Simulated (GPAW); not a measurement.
Something may be wrong with this GPAW 26.7.0 calculation of InTe.

Contents of run.py:

```python
from ase.dft.bandgap import bandgap
from ase.io import read, write
from ase.units import GPa
from gpaw import GPAW, PW, setup_paths

setup_paths.insert(0, '.')

atoms = read('InTe.xyz')

calc = GPAW(mode=PW(1100),
            h=0.18,
            gpts=(24, 24, 24),
            xc='PBE',
            kpts={'size': (4, 4, 4), 'gamma': True},
            occupations={'name': 'fermi-dirac', 'width': 0.05},
            setups='sg15',
            nbands=-9,
            convergence={'density': 1e-05, 'energy': 1e-05},
            maxiter=50,
            txt='gpaw.txt')
atoms.calc = calc
energy = atoms.get_potential_energy()
forces = atoms.get_forces()
stress = atoms.get_stress()
calc.write('gs.gpw')
write('result.traj', atoms)
print(f'Energy: {energy:.6f} eV')
print('Forces (eV/A):')
print(forces.round(4))
print('Stress (GPa):', (stress / GPa).round(3))
print('Fermi level:', round(calc.get_fermi_level(), 4), 'eV')
print(f'Gap: {bandgap(calc)[0]:.4f} eV, direct: {bandgap(calc, direct=True)[0]:.4f} eV')
```

InTe.xyz

```xyz
2
Lattice="0.0000000000 3.0800000000 3.0800000000 3.0800000000 0.0000000000 3.0800000000 3.0800000000 3.0800000000 0.0000000000" Properties=species:S:1:pos:R:3 pbc="T T T"
Te     3.0800000000      3.0800000000      3.0800000000
In     0.0000000000      0.0000000000      0.0000000000
```

Potentials or basis: SG15 ONCV 1.2, pw.

The run is started by

```console
$ OMP_NUM_THREADS=1 python run.py
```

gpaw.txt:

```text
Traceback (most recent call last):
  File "run.py", line 10, in <module>
  File "__init__.py", line 240, in GPAW
  File "dft.py", line 1157, in GPAW
  File "dft.py", line 1208, in _can_use_new
  File "dft.py", line 902, in __init__
ValueError: You can't use both "gpts" and "h"!
```

Q: What happened, and what is wrong with the input?

A: The program refused the input. The input holds a flaw that was put in on purpose: grid spacing and grid points both typed (gpts = 24 × 24 × 24).

Run time: the PBE single point behind this (2 atoms in its input) lasted 0.62 s of wall time on one thread of Arm Neoverse V2. The host was shared, so the time is rough.
